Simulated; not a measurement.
A plane-wave DFT run (scalar-relativistic PAW potentials unless the input names others): input and command.

```yaml
crystal:
  lattice:
    - [4.2771533097, 0.0019006564, 0.0010151408]
    - [2.1333740579, 8.7052385857, 0.1430486125]
    - [2.1357077756, 0.147727252, 10.000190438]
  atoms:
    - { symbol: Te, position: [0.3033328879, 0.5699474511, 0.823396182] }
    - { symbol: Te, position: [0.9008211484, 0.335636417, 0.8626178032] }
    - { symbol: Te, position: [0.0991788516, 0.664363583, 0.1373821968] }
    - { symbol: Te, position: [0.6966671121, 0.4300525489, 0.176603818] }
    - { symbol: I, position: [0.3090931817, 0.171949387, 0.2096852519] }
    - { symbol: I, position: [0.9177937776, 0.7620221066, 0.4024677203] }
    - { symbol: I, position: [0.0822062224, 0.2379778934, 0.5975322797] }
    - { symbol: I, position: [0.6909068183, 0.828050613, 0.7903147481] }
basis:
  ecutwfc: 420
kpoints:
  mp_grid: { grid: [8, 4, 4] }
hamiltonian:
  xc: pbe
scf:
  occupations: { method: gaussian, width: 0.02 }
  convergence: { dr2_threshold: 1.0e-20 }
  max_iter: 80
output:
  forces: true
  eigenvalues: true
  stress: true
```

```bash
dft run input.yaml --threads 2 --pin off --max-ram 5120MiB --backend cpu --events-out ev --progress --plain --runs-dir out
```

Abridged log:
```
Pseudopotentials: kind: paw
Pseudopotential: Te, paw, valence charge 16, recommended cutoff 420 eV (normal)
Pseudopotential: I, paw, valence charge 17, recommended cutoff 420 eV (normal)
Functional definition: PBE
Crystal: 8 atoms, lattice volume = 372.195 Å³
Basis set: ecut = 420 eV, 7239 PW (Γ), exchange–correlation on 60×120×144 points (8 copies of the dense FFT grid, shifted against one another)
Bands: 80, of which v1, the nominal top of the filled ones, is band 66 counted from 1 (65 counted from 0)
Symmetry: 2 space group operations
Space group: P-1 (ITA 2), of the structure as read, at distance tolerance 7.2e-5 Å
k-points: 68 of 128
Initial density: superposition of atomic densities (neutral atoms: chi_scale 0, normalization atom), corrected by the library's trained network
Initial wavefunctions: pseudopotential atomic-orbital guess
Functional: x = pbe(κ = 0.804, μ = 0.21951497), c = pbe(β = 0.06672455)
SCF iter   1: F=—  HF=-57972.185037 eV  |F-HF|=—  |Δ(HF+E_count)|=         —  Δρ=2.19e-3  dr2=5.49e-2  ethr=1.77e-3  ⟨swp⟩=9.3  Hψ=24566  notcnv=0  defer=23
SCF iter   2: F=—  HF=-57972.178259 eV  |F-HF|=—  |Δ(HF+E_count)|=   6.78e-3  Δρ=1.03e-3  dr2=9.00e-3  ethr=4.16e-5  ⟨swp⟩=3.0  Hψ=10199  notcnv=0  defer=544
SCF iter   3: F=—  HF=-57972.177339 eV  |F-HF|=—  |Δ(HF+E_count)|=   9.20e-4  Δρ=5.20e-4  dr2=1.37e-3  ethr=6.82e-6  ⟨swp⟩=2.2  Hψ=6987  notcnv=0  defer=272
automatic band count: iteration 3 solves 76 bands in place of 80: the levels show a gap, and the empty bands left out lie too high to hold charge; the band table lists the bands solved (type scf.n_extra_bands for more)
SCF iter   4: F=—  HF=-57972.177728 eV  |F-HF|=—  |Δ(HF+E_count)|=   3.89e-4  Δρ=1.75e-4  dr2=1.81e-4  ethr=1.04e-6  ⟨swp⟩=2.0  Hψ=6588  notcnv=0  defer=272
SCF iter   5: F=—  HF=-57972.177832 eV  |F-HF|=—  |Δ(HF+E_count)|=   1.04e-4  Δρ=5.63e-5  dr2=2.53e-5  ethr=1.37e-7  ⟨swp⟩=2.0  Hψ=7350  notcnv=0  defer=272
SCF iter   6: F=—  HF=-57972.177850 eV  |F-HF|=—  |Δ(HF+E_count)|=   1.80e-5  Δρ=1.97e-5  dr2=4.88e-6  ethr=1.92e-8  ⟨swp⟩=2.1  Hψ=7535  notcnv=0  defer=272
SCF iter   7: F=—  HF=-57972.177858 eV  |F-HF|=—  |Δ(HF+E_count)|=   8.01e-6  Δρ=8.71e-6  dr2=7.11e-7  ethr=3.70e-9  ⟨swp⟩=2.2  Hψ=8051  notcnv=0  defer=272
SCF iter   8: F=—  HF=-57972.177858 eV  |F-HF|=—  |Δ(HF+E_count)|=   6.19e-7  Δρ=2.85e-6  dr2=5.64e-8  ethr=5.39e-10  ⟨swp⟩=2.0  Hψ=6777  notcnv=0  defer=272
   ...
SCF iter  15: F=—  HF=-57972.177858 eV  |F-HF|=—  |Δ(HF+E_count)|=  7.28e-12  Δρ=6.79e-10  dr2=2.48e-15  ethr=2.52e-17 (applied; sched 1.00e-12)  ⟨swp⟩=2.0  Hψ=9384  notcnv=0  defer=272
SCF iter  16: F=—  HF=-57972.177858 eV  |F-HF|=—  |Δ(HF+E_count)|=  1.46e-11  Δρ=2.88e-10  dr2=7.65e-16  ethr=1.88e-18 (applied; sched 1.00e-12)  ⟨swp⟩=2.0  Hψ=9384  notcnv=0  defer=272
SCF iter  17: F=—  HF=-57972.177858 eV  |F-HF|=—  |Δ(HF+E_count)|=  2.91e-11  Δρ=1.21e-10  dr2=2.30e-16  ethr=9.19e-19 (applied; sched 1.00e-12)  ⟨swp⟩=3.0  Hψ=9384  notcnv=0  defer=272
SCF iter  18: F=—  HF=-57972.177858 eV  |F-HF|=—  |Δ(HF+E_count)|=  1.46e-11  Δρ=7.22e-11  dr2=7.53e-17  ethr=9.19e-19 (applied; sched 1.00e-12)  ⟨swp⟩=1.0  Hψ=4899  notcnv=0  defer=272
SCF iter  19: F=—  HF=-57972.177858 eV  |F-HF|=—  |Δ(HF+E_count)|=    0.00e0  Δρ=1.89e-11  dr2=4.05e-18  ethr=9.19e-19 (applied; sched 1.00e-12)  ⟨swp⟩=1.0  Hψ=4896  notcnv=0  defer=272
SCF iter  20: F=—  HF=-57972.177858 eV  |F-HF|=—  |Δ(HF+E_count)|=    0.00e0  Δρ=4.95e-12  dr2=1.47e-19  ethr=9.19e-19 (applied; sched 1.00e-12)  ⟨swp⟩=1.0  Hψ=4896  notcnv=0  defer=272
SCF iter  21: F=—  HF=-57972.177858 eV  |F-HF|=—  |Δ(HF+E_count)|=  7.28e-12  Δρ=1.87e-12  dr2=2.62e-20  ethr=9.19e-19 (applied; sched 1.00e-12)  ⟨swp⟩=1.0  Hψ=4896  notcnv=0  defer=272
SCF iter  22: F=-57972.177858 eV  HF=-57972.177858 eV  |F-HF|=2.18e-11  |Δ(HF+E_count)|=  7.28e-12  Δρ=6.21e-13  dr2=2.39e-21  ethr=1.00e-12  ⟨swp⟩=9.2  Hψ=9124  notcnv=0
SCF 1 converged in 22 iterations: F = -57972.177858 eV  dr2 = 2.39e-21
SCF converged after 22 iterations
Free energy (F): -57972.177858 eV
Harris-Foulkes:  -57972.177858 eV  (|F-HF|=2.18e-11)
Internal energy: -57972.177858 eV  (E = F + TS)
E sigma→0 (E₀):  -57972.177858 eV
Fermi energy:    4.552543 eV
--- Forces (eV/Å), atoms counted from 1 ---
  atom   1  Te     0.00010642     0.00021879    -0.00028131
  atom   2  Te    -0.00001080    -0.00022274    -0.00069946
  atom   3  Te     0.00001080     0.00022274     0.00069946
  atom   4  Te    -0.00010642    -0.00021879     0.00028131
  atom   5  I      0.00007596     0.00046788    -0.00055014
  atom   6  I      0.00004976    -0.00036000    -0.00069586
  atom   7  I     -0.00004976     0.00036000     0.00069586
  atom   8  I     -0.00007596    -0.00046788     0.00055014
--- Stress (GPa, compression-positive) ---
       -0.003857       0.000134       0.000114
        0.000134       0.022335       0.006480
        0.000114       0.006480      -0.001930
  P = ⅓ Tr σ = 0.0055 GPa (0.055 kbar)
```

One setting here is needlessly strict: a threshold far tighter than needed (scf.convergence.dr2_threshold: not typed → 1e-20). It leaves the result as it was and can only cost iterations: the run converged in 22 SCF iterations with an energy at zero smearing within 0.01 meV/atom of the reference's, pressure 0.01 GPa, largest force 0.001 eV/Å, gap on the mesh 0.93 eV. A reference run on usual settings, whose relaxation ended at this geometry, converged, and the end of its own relaxation has pressure 0.01 GPa, largest force 0.001 eV/Å, gap on the mesh 0.93 eV.

It took 110 s on 2 threads of Arm Neoverse V1, with other jobs on the host, peak memory 1.5 GiB.